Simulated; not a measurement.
# ZrGa3 (I4/mmm): reference runs

How does ZrGa3 come out in PBE? The cell is run as given and disturbed, and energy against volume gives the equilibrium volume and stiffness.

Everything below comes from runs of the program. Logs are shortened: lines on timing, memory, paths and dates and some standing lists are left out, and cuts for length are marked.

## (1) Starting point

It takes space group I4/mmm (No. 139, tetragonal). The conventional cell has a = 3.971 Å, b = 3.971 Å, c = 8.729 Å, α = 90.00°, β = 90.00°, γ = 90.00°. Around Zr (site symmetry 4/mmm) lie 12 Ga at 2.81 to 2.95 Å. Ga (site symmetry -4m2) has 8 Ga at 2.81 to 2.95 Å and 4 Zr at 2.95 Å as nearest neighbours. Ga (site symmetry 4/mmm) has 4 Zr at 2.81 Å and 8 Ga at 2.95 Å as nearest neighbours.

## (2) Single point, PBE

File input.yaml:

```yaml
crystal:
  lattice:
    - [-1.9855, 1.9855, 4.3645]
    - [1.9855, -1.9855, 4.3645]
    - [1.9855, 1.9855, -4.3645]
  atoms:
    - { symbol: Zr, position: [0.0, 0.0, 0.0] }
    - { symbol: Ga, position: [0.25, 0.75, 0.5] }
    - { symbol: Ga, position: [0.75, 0.25, 0.5] }
    - { symbol: Ga, position: [0.5, 0.5, 0.0] }
hamiltonian:
  xc: pbe
  pseudopotentials: { kind: paw }
kpoints:
  mp_grid: { grid: [9, 9, 9] }
scf:
  occupations: { method: fermi_dirac, width: 0.05 }
output:
  forces: true
  stress: true
  eigenvalues: true
```

Potentials or basis: built-in PAW.

On the command line:

```bash
$ dft run input.yaml --threads 2 --pin off --max-ram 5120MiB --backend cpu --events-out ev --progress --plain --runs-dir out
```

Output:

```text
Warning: RAYON_NUM_THREADS=2 ignored (pool sized by the plan → 2); use --threads N
Engine: dft, aarch64-unknown-linux-gnu
Pseudopotentials: kind: paw
Pseudopotential: Zr, paw, valence charge 12, recommended cutoff 420 eV (normal), Zr.paw
Pseudopotential: Ga, paw, valence charge 13, recommended cutoff 420 eV (normal), Ga.paw
Functional definition: PBE
  parameter kappa = 0.804
  parameter beta = 0.06672455060314922
  exchange = pbe_x(kappa = kappa, mu = beta*pi^2/3)
  correlation = pbe_c(beta = beta)
Crystal: 4 atoms, lattice volume = 68.823 Å³
Basis set: ecut = 420 eV, 1363 PW (Γ), exchange–correlation on 72×72×72 points (8 copies of the dense FFT grid, shifted against one another)
Bands: 31, of which v1, the nominal top of the filled ones, is band 26 counted from 1 (25 counted from 0)
Symmetry: 16 space group operations
Space group: I4/mmm (ITA 139), of the structure as read, at distance tolerance 4.1e-5 Å
k-points: 75 of 729
Non-local potential: Zr, projectors of the file, l = 0: 3, l = 1: 2, l = 2: 2, l = 3: 2
Non-local potential: Ga, projectors of the file, l = 0: 2, l = 1: 2, l = 2: 3, l = 3: 1
PAW form: soft (Blöchl's): semilocal exchange-correlation on the pseudo side does not see the compensation charge
PAW one-centre angular grid: Zr, 590 points (default); XC on 64 Gauss nodes
PAW one-centre angular grid: Ga, 590 points (default); XC on 64 Gauss nodes
Initial density: superposition of atomic densities (neutral atoms: chi_scale 0, normalization atom), corrected by the library's trained network
Initial wavefunctions: pseudopotential atomic-orbital guess
Functional: x = pbe(κ = 0.804, μ = 0.2195149727645171), c = pbe(β = 0.06672455060314922)
SCF iter   1: F=—  HF=-15534.730635 eV  |F-HF|=—  |Δ(HF+E_count)|=         —  Δρ=2.25e-3  dr2=3.77e-3  ethr=1.77e-3  ⟨swp⟩=5.8  Hψ=9659  notcnv=0
preconditioner: auto → Kerker (q_TF=auto, 2.595 Å⁻¹)  [metal: Δε(μ)=0.044 eV  Ē_g=16.007 eV  σ=0.050 eV  W_gap=0.21  n_scr=14 (ndim 8)  ℏωp=31.3 eV  f_vac=0.000  D(μ)=0.94/eV (n_scr^D=2)]
SCF iter   2: F=—  HF=-15534.730538 eV  |F-HF|=—  |Δ(HF+E_count)|=   9.66e-5  Δρ=1.43e-3  dr2=1.70e-3  ethr=7.39e-6  ⟨swp⟩=1.7  Hψ=3186  notcnv=0
SCF iter   3: F=—  HF=-15534.730306 eV  |F-HF|=—  |Δ(HF+E_count)|=   2.32e-4  Δρ=3.17e-4  dr2=9.93e-5  ethr=3.34e-6  ⟨swp⟩=2.0  Hψ=2753  notcnv=0
SCF iter   4: F=—  HF=-15534.730278 eV  |F-HF|=—  |Δ(HF+E_count)|=   2.85e-5  Δρ=1.69e-4  dr2=1.61e-5  ethr=1.95e-7  ⟨swp⟩=2.0  Hψ=3884  notcnv=0
SCF iter   5: F=—  HF=-15534.730266 eV  |F-HF|=—  |Δ(HF+E_count)|=   1.18e-5  Δρ=5.72e-5  dr2=1.39e-6  ethr=3.16e-8  ⟨swp⟩=2.0  Hψ=3885  notcnv=0
SCF iter   6: F=-15534.730266 eV  HF=-15534.730266 eV  |F-HF|=1.16e-8  |Δ(HF+E_count)|=   4.55e-7  Δρ=1.28e-5  dr2=8.97e-8  ethr=1.96e-10  ⟨swp⟩=4.7  Hψ=9976  notcnv=0
SCF 1 converged in 6 iterations: F = -15534.730266 eV  dr2 = 8.97e-8
SCF converged after 6 iterations
Free energy (F): -15534.730266 eV
Harris-Foulkes:  -15534.730266 eV  (|F-HF|=1.16e-8)
Internal energy: -15534.721473 eV  (E = F + TS)
E sigma→0 (E₀):  -15534.725870 eV
Entropy (-TS):   -0.008793 eV (-2.198 meV/atom)
Fermi energy:    12.870259 eV
--- Per-component energies (eV) ---
  E_band       = -85.314909
  E_kinetic    = 683.225730
  E_local      = -5636.550767  (includes V_loc(G=0)·N_el)
  E_nonlocal   = 1349.139726
  E_hartree    = 2596.237210
  E_xc         = -372.200761
  E_vxc        = -369.166673  (∫ρ·V_xc dr)
  E_paw        = -8914.952455  (= ΣΔE_a)
  E_vpaw       = -1304.429014  (= ΣTr[D̂ρ^β])
  E_aug_tail   = -0.000326  (compensation charges beyond the density's cutoff)
  E_ewald      = -5239.619830
  E_smearing   = -0.008793  (= −TS)
  E_closure    = -0.000000  (closes the sum)
  Σ components = -15534.730266   (vs F -15534.730266, Δ=0.00e0)
--- Forces (eV/Å), atoms counted from 1 ---
  atom   1  Zr    -0.00000000     0.00000000     0.00000000
  atom   2  Ga     0.00000000     0.00000000     0.00000000
  atom   3  Ga    -0.00000000     0.00000000     0.00000000
  atom   4  Ga     0.00000000     0.00000000    -0.00000000
  max |Σ_I F_I| component: 1.39e-17 eV/Å
--- Stress (GPa, compression-positive) ---
       -0.810082       0.000000       0.000000
        0.000000      -0.810082       0.000000
        0.000000       0.000000       8.389491
  P = ⅓ Tr σ = 2.2564 GPa (22.564 kbar)
--- Band table (eV; the first three rows and the last of 75) ---
  k-point 0: bands = ["-35.6964", "-13.8023", "-13.8023", "-13.7469", "-1.8966", "-1.8120", "-1.7788", "-1.7311", "-1.7311", "-1.6881", "-1.6866", "-1.6651", "-1.6651", "-1.6297", "-1.4921", "-1.4901", "-1.4901", "-1.4690", "-1.3487", "2.2022", "8.9668", "10.5157", "11.2485", "11.3020", "11.3020", "12.3440", "14.5400", "14.8793", "14.8793", "16.8973", "17.4444"]
  k-point 1: bands = ["-35.6956", "-13.8139", "-13.8103", "-13.7457", "-1.8719", "-1.7958", "-1.7680", "-1.7335", "-1.7208", "-1.6923", "-1.6900", "-1.6647", "-1.6336", "-1.6192", "-1.5081", "-1.5080", "-1.4875", "-1.4824", "-1.3789", "2.4634", "9.1412", "9.9641", "10.0511", "11.0529", "11.8296", "12.7098", "14.0446", "15.2948", "15.7662", "16.1089", "17.5117"]
  k-point 2: bands = ["-35.6935", "-13.8398", "-13.8307", "-13.7426", "-1.8312", "-1.7595", "-1.7544", "-1.7412", "-1.6985", "-1.6850", "-1.6826", "-1.6447", "-1.5979", "-1.5775", "-1.5592", "-1.5521", "-1.5157", "-1.5077", "-1.4167", "3.2220", "8.6631", "9.2701", "9.5784", "10.7356", "11.2970", "12.2064", "15.7709", "15.9211", "15.9304", "16.0489", "16.2567"]
  k-point 74: bands = ["-35.6957", "-13.8129", "-13.8023", "-13.7604", "-1.8650", "-1.8596", "-1.8461", "-1.8435", "-1.7541", "-1.7077", "-1.6929", "-1.6448", "-1.5344", "-1.5307", "-1.5173", "-1.5060", "-1.4744", "-1.4399", "-1.3670", "4.0515", "4.8830", "9.4115", "11.7271", "11.7304", "13.4452", "13.8904", "14.1417", "14.5620", "16.0416", "17.6312", "17.8783"]
```

Wall time 3.9 s (2 threads of Arm Neoverse V2, shared host); peak memory 0.43 GiB.

What came out:

- Free energy: -15534.7303 eV
- Pressure: 2.3 GPa
- Band gap on the k mesh: none (metal or under the smearing width)

## (3) Single point, PBE (atoms moved at random, drawn with an rms of 0.05 Å)

File input.yaml:

```yaml
crystal:
  lattice:
    - [-1.9855, 1.9855, 4.3645]
    - [1.9855, -1.9855, 4.3645]
    - [1.9855, 1.9855, -4.3645]
  atoms:
    - { symbol: Zr, position: [0.002286, 0.008952, 0.005233] }
    - { symbol: Ga, position: [0.245292, 0.764206, 0.509399] }
    - { symbol: Ga, position: [0.756105, 0.24344, 0.502881] }
    - { symbol: Ga, position: [0.497779, 0.504787, -0.000214] }
hamiltonian:
  xc: pbe
  pseudopotentials: { kind: paw }
kpoints:
  mp_grid: { grid: [9, 9, 9] }
scf:
  occupations: { method: fermi_dirac, width: 0.05 }
output:
  forces: true
  stress: true
  eigenvalues: true
  write_density: true
  write_potential: true
  elf: true
  volumetric_format: npy
```

Potentials or basis: built-in PAW.

On the command line:

```bash
$ dft run input.yaml --threads 2 --pin off --max-ram 5120MiB --backend cpu --events-out ev --progress --plain --runs-dir out
```

Output:

```text
Warning: RAYON_NUM_THREADS=2 ignored (pool sized by the plan → 2); use --threads N
[... 9 set-up lines as earlier in the session ...]
Crystal: 4 atoms, lattice volume = 68.823 Å³
Basis set: ecut = 420 eV, 1363 PW (Γ), exchange–correlation on 72×72×72 points (8 copies of the dense FFT grid, shifted against one another)
Bands: 31, of which v1, the nominal top of the filled ones, is band 26 counted from 1 (25 counted from 0)
Symmetry: 1 space group operations
Space group: P1 (ITA 1), of the structure as read, at distance tolerance 4.1e-5 Å
k-points: 365 of 729 (time reversal used)
[... 8 set-up lines as earlier in the session ...]
SCF iter   1: F=—  HF=-15534.710744 eV  |F-HF|=—  |Δ(HF+E_count)|=         —  Δρ=2.23e-3  dr2=3.73e-3  ethr=1.77e-3  ⟨swp⟩=5.8  Hψ=48160  notcnv=0
preconditioner: auto → Kerker (q_TF=auto, 2.595 Å⁻¹)  [metal: Δε(μ)=0.029 eV  Ē_g=16.008 eV  σ=0.050 eV  W_gap=0.14  n_scr=14 (ndim 8)  ℏωp=31.3 eV  f_vac=0.000  D(μ)=1.04/eV (n_scr^D=2)]
SCF iter   2: F=—  HF=-15534.710623 eV  |F-HF|=—  |Δ(HF+E_count)|=   1.21e-4  Δρ=1.42e-3  dr2=1.69e-3  ethr=7.31e-6  ⟨swp⟩=1.6  Hψ=15596  notcnv=0
SCF iter   3: F=—  HF=-15534.710395 eV  |F-HF|=—  |Δ(HF+E_count)|=   2.28e-4  Δρ=3.20e-4  dr2=9.85e-5  ethr=3.31e-6  ⟨swp⟩=2.0  Hψ=13410  notcnv=0
SCF iter   4: F=—  HF=-15534.710366 eV  |F-HF|=—  |Δ(HF+E_count)|=   2.93e-5  Δρ=1.66e-4  dr2=1.63e-5  ethr=1.93e-7  ⟨swp⟩=2.0  Hψ=19004  notcnv=0
SCF iter   5: F=—  HF=-15534.710355 eV  |F-HF|=—  |Δ(HF+E_count)|=   1.08e-5  Δρ=5.59e-5  dr2=1.47e-6  ethr=3.19e-8  ⟨swp⟩=2.0  Hψ=18910  notcnv=0
SCF iter   6: F=-15534.710355 eV  HF=-15534.710355 eV  |F-HF|=1.34e-8  |Δ(HF+E_count)|=   4.07e-7  Δρ=1.24e-5  dr2=9.08e-8  ethr=1.96e-10  ⟨swp⟩=8.2  Hψ=80559  notcnv=0
SCF 1 converged in 6 iterations: F = -15534.710355 eV  dr2 = 9.08e-8
SCF converged after 6 iterations
Free energy (F): -15534.710355 eV
Harris-Foulkes:  -15534.710355 eV  (|F-HF|=1.34e-8)
Internal energy: -15534.700895 eV  (E = F + TS)
E sigma→0 (E₀):  -15534.705625 eV
Entropy (-TS):   -0.009460 eV (-2.365 meV/atom)
Fermi energy:    12.871934 eV
--- Per-component energies (eV) ---
  E_band       = -85.443636
  E_kinetic    = 683.303286
  E_local      = -5640.463936  (includes V_loc(G=0)·N_el)
  E_nonlocal   = 1349.117494
  E_hartree    = 2598.083067
  E_xc         = -372.239102
  E_vxc        = -369.216145  (∫ρ·V_xc dr)
  E_paw        = -8914.904924  (= ΣΔE_a)
  E_vpaw       = -1304.342343  (= ΣTr[D̂ρ^β])
  E_aug_tail   = -0.000332  (compensation charges beyond the density's cutoff)
  E_ewald      = -5237.596448
  E_smearing   = -0.009460  (= −TS)
  E_closure    = 0.000000  (closes the sum)
  Σ components = -15534.710355   (vs F -15534.710355, Δ=0.00e0)
--- Forces (eV/Å), atoms counted from 1 ---
  atom   1  Zr    -0.06495589    -0.04609147    -0.29408567
  atom   2  Ga    -0.23371782     0.13512634     0.15303573
  atom   3  Ga     0.23192392    -0.18120948     0.23673644
  atom   4  Ga     0.06674421     0.09216867    -0.09569590
  max |Σ_I F_I| component: 9.39e-6 eV/Å
--- Stress (GPa, compression-positive) ---
       -0.690963      -0.124588       0.037224
       -0.124588      -0.562762      -0.016713
        0.037224      -0.016713       8.497196
  P = ⅓ Tr σ = 2.4145 GPa (24.145 kbar)
--- Band table (eV; the first three rows and the last of 365) ---
  k-point 0: bands = ["-35.6960", "-13.8035", "-13.8012", "-13.7472", "-1.9030", "-1.8160", "-1.7841", "-1.7366", "-1.7313", "-1.6899", "-1.6881", "-1.6715", "-1.6676", "-1.6322", "-1.4965", "-1.4934", "-1.4916", "-1.4710", "-1.3510", "2.1968", "8.9583", "10.5113", "11.2362", "11.2957", "11.3177", "12.3556", "14.5341", "14.8709", "14.8924", "16.8753", "17.4415"]
  k-point 1: bands = ["-35.6952", "-13.8146", "-13.8098", "-13.7460", "-1.8796", "-1.7992", "-1.7731", "-1.7358", "-1.7248", "-1.6944", "-1.6929", "-1.6683", "-1.6361", "-1.6222", "-1.5129", "-1.5094", "-1.4939", "-1.4813", "-1.3800", "2.4579", "9.1273", "9.9605", "10.0596", "11.0553", "11.8245", "12.7112", "14.0468", "15.2959", "15.7649", "16.0930", "17.5147"]
  k-point 2: bands = ["-35.6931", "-13.8403", "-13.8303", "-13.7430", "-1.8399", "-1.7662", "-1.7576", "-1.7429", "-1.7017", "-1.6875", "-1.6861", "-1.6480", "-1.6014", "-1.5812", "-1.5632", "-1.5548", "-1.5193", "-1.5059", "-1.4171", "3.2160", "8.6654", "9.2160", "9.6251", "10.7377", "11.2930", "12.2003", "15.7270", "15.9180", "15.9637", "16.0609", "16.2585"]
  k-point 364: bands = ["-35.6920", "-13.8643", "-13.8310", "-13.7428", "-1.8064", "-1.7921", "-1.7721", "-1.7231", "-1.6970", "-1.6847", "-1.6575", "-1.6481", "-1.6162", "-1.5860", "-1.5568", "-1.5462", "-1.5387", "-1.5041", "-1.4375", "4.0271", "7.2770", "8.5491", "10.1187", "10.9373", "11.3090", "12.1908", "14.9243", "15.5051", "16.0720", "16.6340", "17.2682"]
```

v_z.tsv:

```text
# z_ang	v_es[eV]	v_tot[eV]
# format = dft-planar-average/11
# xc	pbe
# density_cutoff_ev	1680
# datasets	Zr=:simpson_from_first_knot:soft	Ga=:simpson_from_first_knot:soft
# lattice	-1.985500000	1.985500000	4.364500000
# lattice	1.985500000	-1.985500000	4.364500000
# lattice	1.985500000	1.985500000	-4.364500000
# sites	4
# site	40	0.023625464	-0.002845221	0.026208822
# site	31	2.041715461	-0.018892032	2.182682085
# site	31	-0.019426132	2.016366583	2.167690028
# site	31	0.013489487	-0.014339281	4.376633310
0.000000	4.116357e0	-7.532729e0
0.144159	4.164036e0	-7.469955e0
0.288318	4.330325e0	-7.256280e0
0.432477	4.605060e0	-6.901077e0
0.576636	4.971402e0	-6.423977e0
0.720796	5.398694e0	-5.864802e0
[... 28 lines left out ...]
4.901410	4.378146e0	-7.204876e0
5.045569	4.189490e0	-7.442899e0
```

Run time: 43 s. Hardware: 2 threads of Arm Neoverse V2, shared host; peak memory 0.8 GiB.

What came out:

| Property | Result |
| --- | --- |
| Free energy | -15534.7104 eV |
| Pressure | 2.4 GPa |
| Largest force | 0.378 eV/Å |
| Band gap on the k mesh | none (metal or under the smearing width) |

Forces on the atoms (eV/Å):
```
Zr  -0.065 -0.046 -0.294
Ga  -0.234  0.135  0.153
Ga   0.232 -0.181  0.237
Ga   0.067  0.092 -0.096
```

Stress tensor (GPa, compression positive):
```
-0.69 -0.12  0.04
-0.12 -0.56 -0.02
 0.04 -0.02  8.50
```

## (4) Single point, PBE, 16.17 Å³/atom (volume scaled by 0.94)

File input.yaml:

```yaml
crystal:
  lattice:
    - [-1.9449682189, 1.9449682189, 4.2754035715]
    - [1.9449682189, -1.9449682189, 4.2754035715]
    - [1.9449682189, 1.9449682189, -4.2754035715]
  atoms:
    - { symbol: Zr, position: [0.0, 0.0, 0.0] }
    - { symbol: Ga, position: [0.25, 0.75, 0.5] }
    - { symbol: Ga, position: [0.75, 0.25, 0.5] }
    - { symbol: Ga, position: [0.5, 0.5, 0.0] }
hamiltonian:
  xc: pbe
  pseudopotentials: { kind: paw }
kpoints:
  mp_grid: { grid: [9, 9, 9] }
scf:
  occupations: { method: fermi_dirac, width: 0.05 }
output:
  forces: true
  stress: true
  eigenvalues: true
```

On the command line:

```bash
$ dft run input.yaml --threads 2 --pin off --max-ram 5120MiB --backend cpu --events-out ev --progress --plain --runs-dir out
```

Run time: 3.6 s. Hardware: 2 threads of Arm Neoverse V2, shared host; peak memory 0.43 GiB.

Results (log left out):

```
Free energy            : -15534.5792 eV
Pressure               : 9.9 GPa
Band gap on the k mesh : none (metal or under the smearing width)
```

## (5) Single point, PBE, 16.52 Å³/atom (volume scaled by 0.96)

Changes to input.yaml since step 4:

```diff
@@ -2,5 +2,5 @@
   lattice:
-    - [-1.9449682189, 1.9449682189, 4.2754035715]
-    - [1.9449682189, -1.9449682189, 4.2754035715]
-    - [1.9449682189, 1.9449682189, -4.2754035715]
+    - [-1.9586656294, 1.9586656294, 4.3055130394]
+    - [1.9586656294, -1.9586656294, 4.3055130394]
+    - [1.9586656294, 1.9586656294, -4.3055130394]
   atoms:
@@ -21 +21,5 @@
   eigenvalues: true
+  write_density: true
+  write_potential: true
+  elf: true
+  volumetric_format: npy
```

On the command line:

```bash
$ dft run input.yaml --threads 2 --pin off --max-ram 5120MiB --backend cpu --events-out ev --progress --plain --runs-dir out
```

It took 4.9 s on 2 threads of Arm Neoverse V2, shared host; peak memory 0.44 GiB.

It converged, with:

| Item | Value |
| --- | --- |
| Free energy | -15534.6518 eV |
| Pressure | 7.1 GPa |
| Band gap on the k mesh | none (metal or under the smearing width) |

[end of part 1 of 2]
